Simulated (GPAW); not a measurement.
Crystal: SnTe.

```
Te Sn
1.0
     0.00000    3.15085    3.15085
     3.15085    0.00000    3.15085
     3.15085    3.15085    0.00000
Te Sn
1 1
Cartesian
  3.1509 3.1509 3.1509
  0.0000 0.0000 0.0000
```

| Item | Value |
| --- | --- |
| Program | GPAW 26.7.0 |
| Task | relaxation of cell and atoms |
| Functional | PBEsol |
| Dispersion | D3 |
| Potentials or basis | PAW data sets generated in the run's folder for this functional |
| Cutoff | 600 eV |
| Basis | pw |
| k mesh | 7 × 7 × 7 |
| Occupations | fermi-dirac, width 0.05 eV |
| Spin | no spin polarisation |

At the start: pressure -1.5 GPa; volume 31.28 Å³/atom.

How do energy, volume and symmetry change on relaxing?

Over 3 steps the energy falls by 4.9 meV/atom and the volume is 30.24 Å³/atom (-3.3 %); space group Fm-3m (No. 225, to 0.05 Å).

Step by step:
| step | energy change (eV) | largest force (eV/Å) | pressure (GPa) | volume (Å³) |
| --- | --- | --- | --- | --- |
| 1 | 0.0000 | 0.0000 | -1.53 | 62.56 |
| 2 | -0.0034 | 0.0000 | -1.25 | 62.16 |
| 3 | -0.0098 | 0.0000 | 0.06 | 60.48 |

Final structure:
```
CELL_PARAMETERS angstrom
0.00000 3.11544 3.11544
3.11544 0.00000 3.11544
3.11544 3.11544 0.00000
ATOMIC_POSITIONS crystal
Te 0.50000 0.50000 0.50000
Sn 0.00000 0.00000 0.00000
```

Caveat: the real-space grid changes only in steps as the cell moves.

The PBEsol+D3 cell relaxation behind this (2 atoms in its input) needed 41 s of wall time on one thread of Arm Neoverse V2. The host was shared, so the time is rough.
